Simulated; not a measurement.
## Guessed and relaxed cells of BeS

The guess for BeS was made by a generator: species swapped into a database cell of TePb (Fm-3m, No. 225), with Be on the Te sites and S on the Pb sites. The dimensions are guesses.

start.cif

```cif
data_structure
_symmetry_space_group_name_H-M 'P 1'
_symmetry_Int_Tables_number 1
_cell_length_a 3.5981
_cell_length_b 3.5981
_cell_length_c 3.5981
_cell_angle_alpha 60.000
_cell_angle_beta 60.000
_cell_angle_gamma 60.000
_cell_volume 32.94
loop_
_atom_site_label
_atom_site_type_symbol
_atom_site_fract_x
_atom_site_fract_y
_atom_site_fract_z
_atom_site_occupancy
Be1 Be 0.00000 0.00000 0.00000 1
S1 S 0.50000 0.50000 0.50000 1
```

Computed with an electronic-structure code, DFT PBE, scalar-relativistic, plane waves, PAW. Cutoff 420 eV, Gaussian smearing, Γ-centred meshes. Cell and atoms relax first on a coarse mesh and then on a converged one. In between, the cell is made exact in the group found at 0.06 Å. The steps can't lower the symmetry of their start. No spin polarisation.

end.cif

```cif
data_structure
_symmetry_space_group_name_H-M 'P 1'
_symmetry_Int_Tables_number 1
_cell_length_a 3.2735
_cell_length_b 3.2735
_cell_length_c 3.2735
_cell_angle_alpha 60.000
_cell_angle_beta 60.000
_cell_angle_gamma 60.000
_cell_volume 24.80
loop_
_atom_site_label
_atom_site_type_symbol
_atom_site_fract_x
_atom_site_fract_y
_atom_site_fract_z
_atom_site_occupancy
Be1 Be 0.00000 0.00000 0.00000 1
S1 S 0.50000 0.50000 0.50000 1
```

The symmetry stays Fm-3m (No. 225). The end has the rock salt type. The volume per atom shrinks by 24.7 %, from 16.5 to 12.4 Å³. The shortest distance goes from 2.54 Å (Be–S) to 2.31 Å (Be–S). The energy falls by about 0.29 eV/atom (the start's value is from the coarse mesh).

```json
{
  "Volume per atom": "12.40 Å³",
  "Density": "2.75 g/cm³",
  "Formation energy": "−0.508 eV/atom",
  "Gap on the 10×10×10 mesh of the 2-atom cell": "1.03 eV"
}
```

Formation energies are uncorrected and refer to the elements' standard structures at the same level.

The last run used Gaussian smearing of 0.02 eV. Kohn–Sham gaps at this level usually fall short of measured ones. The reference form of S is held partly by dispersion forces, which this level lacks. Symmetry constrained the relaxation, so the result can be a saddle point. In all, the 3 runs took 5.5 s on 1 thread of Intel(R) Xeon(R) Platinum 8488C (Sapphire Rapids), with other jobs on the host. Another cell of BeS relaxed alike, in F-43m (a cell as deposited in COD), lies 0.56 eV/atom lower, so this cell isn't the stable form at this level.
